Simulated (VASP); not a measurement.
# CaMn2P2 (P-3m1) in VASP: a series of runs, part 2 of 3

VASP 6.6.1. Earlier steps stand in the parts before.

**3. Relaxation of cell and atoms, PBEsol, collinear spin, ferromagnetic start, target pressure 20 GPa, at which the enthalpy is minimised**

File INCAR:

```
SYSTEM = CaMn2P2
  PREC = Accurate
  ENCUT = 600
  EDIFF = 1E-6
  ISMEAR = -1
  SIGMA = 0.05
  LREAL = .FALSE.
  LASPH = .TRUE.
  NELM = 100
  ALGO = Normal
  ISIF = 3
  LWAVE = .FALSE.
  LCHARG = .FALSE.
  ISPIN = 2
  MAGMOM = 4 4 0 0 0
  LORBIT = 11
  LMAXMIX = 4
  GGA = PS
  IBRION = 2
  NSW = 40
  EDIFFG = -0.01
  PSTRESS = 200
```

File KPOINTS:

```
Automatic mesh
0
G
  6 6 3
  0 0 0
```

File POSCAR:

```
CaMn2P2
1.0
    3.7945547274      0.0000000000      0.0000000000
   -1.8972773637      3.2861807900      0.0000000000
    0.0000000000      0.0000000000      6.7817440000
Mn Ca P
2 1 2
Direct
    0.6666666667      0.3333333333      0.3833500000
    0.3333333333      0.6666666667      0.6166500000
    0.0000000000      0.0000000000      0.0000000000
    0.3333333333      0.6666666667      0.2819950000
    0.6666666667      0.3333333333      0.7180050000
```

Potentials or basis: VASP PAW PBE potentials, release 64 (Mn_pv, Ca_sv, P).

Started as:

```bash
> cat potpaw_PBE.64/Mn_pv/POTCAR potpaw_PBE.64/Ca_sv/POTCAR potpaw_PBE.64/P/POTCAR > POTCAR
> mpirun -np 1 vasp_std > vasp.out
```

OUTCAR:

```text
SYSTEM = CaMn2P2
   PREC = Accurate
   ENCUT = 600
   EDIFF = 1E-6
   ISMEAR = -1
   LREAL = .FALSE.
   LASPH = .TRUE.
   NELM = 100
   ISIF = 3
   ISPIN = 2
   LORBIT = 11
   GGA = PS
   IBRION = 2
   NSW = 40
   EDIFFG = -0.01
   PSTRESS = 200

 ion  position               nearest neighbor table
   1  0.667  0.333  0.383-   5 2.27   4 2.30   4 2.30   4 2.30   2 2.70   2 2.70   2 2.70
   2  0.333  0.667  0.617-   4 2.27   5 2.30   5 2.30   5 2.30   1 2.70   1 2.70   1 2.70
   3  0.000  0.000  0.000-   4 2.91   5 2.91   5 2.91   4 2.91   5 2.91   4 2.91
   4  0.333  0.667  0.282-   2 2.27   1 2.30   1 2.30   1 2.30   3 2.91   3 2.91   3 2.91
   5  0.667  0.333  0.718-   1 2.27   2 2.30   2 2.30   2 2.30   3 2.91   3 2.91   3 2.91

  LATTYP: Found a hexagonal cell.
 ALAT       =     3.7945547274
 C/A-ratio  =     1.7872305151

  Lattice vectors:

 A1 = (   3.7945547274,   0.0000000000,   0.0000000000)
[... 1576 lines left out ...]
  ext. energy  EPLUGINS =         0.00000000
  ---------------------------------------------------
  free energy    TOTEN  =       -35.92461580 eV

  energy without entropy =      -35.87390099  energy(sigma->0) =      -35.89925840

 E-fermi :   8.2492     XC(G=0): -11.9695

 val. band max:        8.2231886323   @ k =  -0.1667   0.5000   0.3333
 cond. band min:       8.2603664523   @ k =   0.3333   0.1667   0.3333
 fundamental gap:      0.0371778199
 Fermi energy:         8.2492303080

 spin component 1

 k-point     1 :       0.0000    0.0000    0.0000
  band No.  band energies     occupation
      1     -39.4149      1.00000
      2     -39.4149      1.00000
      3     -39.3000      1.00000
      4     -39.3000      1.00000
      5     -39.2272      1.00000
      6     -39.0993      1.00000
[... 1184 lines left out ...]
  energy  without entropy=      -35.8739009918  energy(sigma->0) =      -35.89925840

  enthalpy is  TOTEN    =       -27.2718805525 eV   P V=        8.6527352492

 reached required accuracy - stopping structural energy minimisation

 total charge

# of ion       s       p       d       tot
------------------------------------------
    1        0.393   6.423   5.410  12.225
    2        0.393   6.423   5.410  12.225
    3        2.053   5.887   0.427   8.367
    4        1.033   1.607   0.000   2.640
    5        1.033   1.607   0.000   2.640
--------------------------------------------------
tot          4.905  21.947  11.246  38.098

 magnetization (x)

# of ion       s       p       d       tot
------------------------------------------
    1       -0.000  -0.000  -0.000  -0.000
    2       -0.000  -0.000  -0.000  -0.000
    3       -0.000   0.000  -0.000  -0.000
    4       -0.000   0.000   0.000   0.000
    5       -0.000   0.000   0.000   0.000
--------------------------------------------------
tot         -0.000   0.000  -0.000  -0.000
```

OSZICAR:

```text
N       E                     dE             d eps       ncg     rms          rms(c)
DAV:   1     0.515893849972E+03    0.51589E+03   -0.26707E+04  2108   0.177E+03
DAV:   2    -0.666483308739E+01   -0.52256E+03   -0.50577E+03  2129   0.492E+02
DAV:   3    -0.390584354603E+02   -0.32394E+02   -0.31578E+02  2548   0.127E+02
[... 175 lines left out ...]
DAV:   5    -0.359246843253E+02   -0.24867E-04   -0.41815E-05  3211   0.509E-02    0.605E-02
DAV:   6    -0.359246471826E+02    0.37143E-04   -0.32522E-05  2389   0.473E-02    0.421E-02
DAV:   7    -0.359246165226E+02    0.30660E-04   -0.82176E-05  2674   0.702E-02    0.167E-02
DAV:   8    -0.359246156605E+02    0.86213E-06   -0.10695E-05  2442   0.196E-02    0.739E-03
DAV:   9    -0.359246158017E+02   -0.14120E-06   -0.14417E-06  1508   0.912E-03
  15 F= -.27271881E+02 E0= -.27246523E+02  d E =-.468171E-04  mag=    -0.0002
```

CONTCAR:

```text
CaMn2P2
   1.00000000000000
     3.5697888886258102    0.0000000000000000    0.0000000000000000
    -1.7848944443129051    3.0915278637447456    0.0000000000000000
     0.0000000000000000    0.0000000000000000    6.2808482962434695
  Mn              Ca              P
     2     1     2
Direct
     0.6666666667000030    0.3333333332999970    0.3770849844136546
     0.3333333332999970    0.6666666667000030    0.6229150155863457
     0.0000000000000000    0.0000000000000000    0.0000000000000000
     0.3333333332999970    0.6666666667000030    0.2794045916057433
     0.6666666667000030    0.3333333332999970    0.7205954083942566

  0.00000000E+00  0.00000000E+00  0.00000000E+00
  0.00000000E+00  0.00000000E+00  0.00000000E+00
  0.00000000E+00  0.00000000E+00  0.00000000E+00
  0.00000000E+00  0.00000000E+00  0.00000000E+00
  0.00000000E+00  0.00000000E+00  0.00000000E+00
```

It took 16 min on 1 thread of Intel Xeon Platinum 8375C at 2.90GHz (Ice Lake), shared host; peak memory 0.32 GiB.

Results:

```
Free energy                                            : -35.9246 eV
Relaxed volume                                         : 13.86 Å³/atom
Relaxed cell                                           : a = 3.570 Å, b = 3.570 Å, c = 6.281 Å, α = 90.00°, β = 90.00°, γ = 120.00°
Space group after relaxing (to 0.05 Å)                 : P-3m1 (No. 164)
Energy change on relaxing (the enthalpy is what falls) : +129.2 meV/atom
Ionic steps                                            : 15
Pressure after relaxing                                : 19.9 GPa
Band gap on the k mesh                                 : none (metal or under the smearing width)
Net moment                                             : 0.00 μB per cell
Valence electrons inside the program's atomic spheres  : Mn 12.22; Ca 8.37; P 2.64
```

Step by step:
| step | energy change (eV) | largest force (eV/Å) | pressure (GPa) | volume (Å³) |
| --- | --- | --- | --- | --- |
| 1 | 0.0000 | 0.3148 | -4.86 | 84.57 |
| 2 | 4.9550 | 4.4849 | 93.10 | 56.34 |
| 3 | 0.4552 | 0.5282 | 15.71 | 71.28 |
| 4 | 0.5717 | 0.6305 | 19.03 | 70.22 |
| 5 | 0.6046 | 0.6578 | 19.81 | 69.95 |
| 6 | 0.6420 | 0.1191 | 19.58 | 69.44 |
| 7 | 0.6280 | 0.0573 | 19.58 | 69.54 |
| 8 | 0.6709 | 0.0657 | 20.58 | 69.14 |
| 9 | 0.6923 | 0.0693 | 21.03 | 68.96 |
| 10 | 0.6150 | 0.1251 | 18.80 | 69.58 |
| 11 | 0.6536 | 0.0579 | 19.95 | 69.26 |
| 12 | 0.6522 | 0.0315 | 20.00 | 69.27 |
| 13 | 0.6502 | 0.0240 | 20.07 | 69.28 |
| 14 | 0.6408 | 0.0269 | 19.88 | 69.36 |
| 15 | 0.6459 | 0.0011 | 19.93 | 69.32 |

Final structure:
```
Mn Ca P
1.0
     3.56979    0.00000    0.00000
    -1.78489    3.09153    0.00000
     0.00000    0.00000    6.28085
Mn Ca P
2 1 2
Direct
  0.66667 0.33333 0.37709
  0.33333 0.66667 0.62292
  0.00000 0.00000 0.00000
  0.33333 0.66667 0.27940
  0.66667 0.33333 0.72060
```

Levels at points of the mesh, in eV from the Fermi level:
Spin up:
```tsv
k point	band 19	band 20	band 21	band 22	band 23	band 24	band 25	band 26	band 27	band 28
(0.00, 0.00, 0.00)	-1.48	-1.48	-0.22	0.21	0.21	2.37	2.37	2.60	3.60	4.13
(0.50, 0.00, 0.00)	-1.88	-1.79	-1.12	-0.53	-0.23	0.05	0.06	0.08	1.39	2.62
```
Spin down:
| k point | band 19 | band 20 | band 21 | band 22 | band 23 | band 24 | band 25 | band 26 | band 27 | band 28 |
| --- | --- | --- | --- | --- | --- | --- | --- | --- | --- | --- |
| (0.00, 0.00, 0.00) | -1.48 | -1.48 | -0.22 | 0.21 | 0.21 | 2.37 | 2.37 | 2.60 | 3.60 | 4.13 |
| (0.50, 0.00, 0.00) | -1.88 | -1.79 | -1.12 | -0.53 | -0.23 | 0.05 | 0.06 | 0.08 | 1.39 | 2.62 |

Caveat: the starting moments collapsed, and a magnetic state may lie lower; the cell is relaxed towards a set pressure, so the enthalpy falls and the energy may rise; the volume moved by over 15 % at a fixed basis, so the end points are rough; the PAW data sets were made with another functional, which shifts forces and pressure a little.

**4. Relaxation of cell and atoms, PBEsol, collinear spin, ferromagnetic start, target pressure 30 GPa, at which the enthalpy is minimised**

INCAR, as its differences from that of step 3:

```diff
@@ -21,2 +21,2 @@
   EDIFFG = -0.01
-  PSTRESS = 200
+  PSTRESS = 300
```

KPOINTS is that of step 3.

POSCAR is that of step 3.

Started as:

```bash
> cat potpaw_PBE.64/Mn_pv/POTCAR potpaw_PBE.64/Ca_sv/POTCAR potpaw_PBE.64/P/POTCAR > POTCAR
> mpirun -np 1 vasp_std > vasp.out
```

Run time: 18 min. Hardware: 1 thread of Intel Xeon Platinum 8375C at 2.90GHz (Ice Lake), shared host; peak memory 0.32 GiB.

It converged, with:

```
Free energy                                            : -35.4230 eV
Relaxed volume                                         : 13.21 Å³/atom
Relaxed cell                                           : a = 3.521 Å, b = 3.521 Å, c = 6.154 Å, α = 90.00°, β = 90.00°, γ = 120.00°
Space group after relaxing (to 0.05 Å)                 : P-3m1 (No. 164)
Energy change on relaxing (the enthalpy is what falls) : +229.5 meV/atom
Ionic steps                                            : 16
Pressure after relaxing                                : 29.9 GPa
Largest force after relaxing                           : 0.010 eV/Å
Band gap on the k mesh                                 : none (metal or under the smearing width)
Net moment                                             : 0.00 μB per cell
Valence electrons inside the program's atomic spheres  : Mn 12.30; Ca 8.44; P 2.67
```

Forces in eV/Å, atoms in the order of the input:
```
Mn   0.000  0.000  0.000
Mn   0.000  0.000  0.000
Ca   0.000  0.000  0.000
P    0.000  0.000  0.010
P    0.000  0.000 -0.010
```

Stress tensor (GPa, compression positive):
```
29.91  0.00  0.00
 0.00 29.91  0.00
 0.00  0.00 30.03
```

Step by step:
```
step  energy change (eV)  largest force (eV/Å)  pressure (GPa)  volume (Å³)
   1              0.0000                0.3148           -4.86        84.57
   2             13.2594                9.4379          206.85        47.05
   3              0.7017                0.6754           22.21        69.17
   4              0.9300                0.9363           27.40        67.70
   5              1.0440                1.0666           29.83        67.07
   6              1.1330                0.3317           29.36        66.30
   7              1.0903                0.1292           29.39        66.49
   8              1.1753                0.0641           30.78        65.95
   9              1.2115                0.0452           31.32        65.74
  10              1.0687                0.1534           27.99        66.52
  11              1.1501                0.0392           29.91        66.06
  12              1.1508                0.0402           29.97        66.06
  13              1.1524                0.0632           30.05        66.05
  14              1.1515                0.0507           30.03        66.05
  15              1.1494                0.0251           29.99        66.06
  16              1.1475                0.0097           29.95        66.07
```

Final structure:
```yaml
crystal:
  lattice:
    - [3.52091, 0.00000, 0.00000]
    - [-1.76045, 3.04920, 0.00000]
    - [0.00000, 0.00000, 6.15448]
  atoms:
    - { symbol: Mn, position: [0.66667, 0.33333, 0.37696] }
    - { symbol: Mn, position: [0.33333, 0.66667, 0.62304] }
    - { symbol: Ca, position: [0.00000, 0.00000, 0.00000] }
    - { symbol: P, position: [0.33333, 0.66667, 0.27456] }
    - { symbol: P, position: [0.66667, 0.33333, 0.72544] }
```

Levels at points of the mesh, in eV from the Fermi level:
Spin up:
| k point | band 19 | band 20 | band 21 | band 22 | band 23 | band 24 | band 25 | band 26 | band 27 | band 28 |
| --- | --- | --- | --- | --- | --- | --- | --- | --- | --- | --- |
| (0.00, 0.00, 0.00) | -1.61 | -1.61 | -0.17 | 0.21 | 0.21 | 2.36 | 2.36 | 2.68 | 3.61 | 4.19 |
| (0.50, 0.00, 0.00) | -2.02 | -1.89 | -1.17 | -0.55 | -0.33 | 0.06 | 0.08 | 0.12 | 1.46 | 2.70 |
Spin down:
| k point | band 20 | band 21 | band 22 | band 23 | band 24 | band 25 | band 26 | band 27 |
| --- | --- | --- | --- | --- | --- | --- | --- | --- |
| (0.00, 0.00, 0.00) | -1.61 | -0.17 | 0.21 | 0.21 | 2.36 | 2.36 | 2.68 | 3.61 |
| (0.50, 0.00, 0.00) | -1.90 | -1.17 | -0.55 | -0.33 | 0.05 | 0.08 | 0.12 | 1.46 |

Caveat: the starting moments collapsed, and a magnetic state may lie lower; the cell is relaxed towards a set pressure, so the enthalpy falls and the energy may rise; the volume moved by over 15 % at a fixed basis, so the end points are rough; the PAW data sets were made with another functional, which shifts forces and pressure a little.

(Part 2 of 3 ends here.)
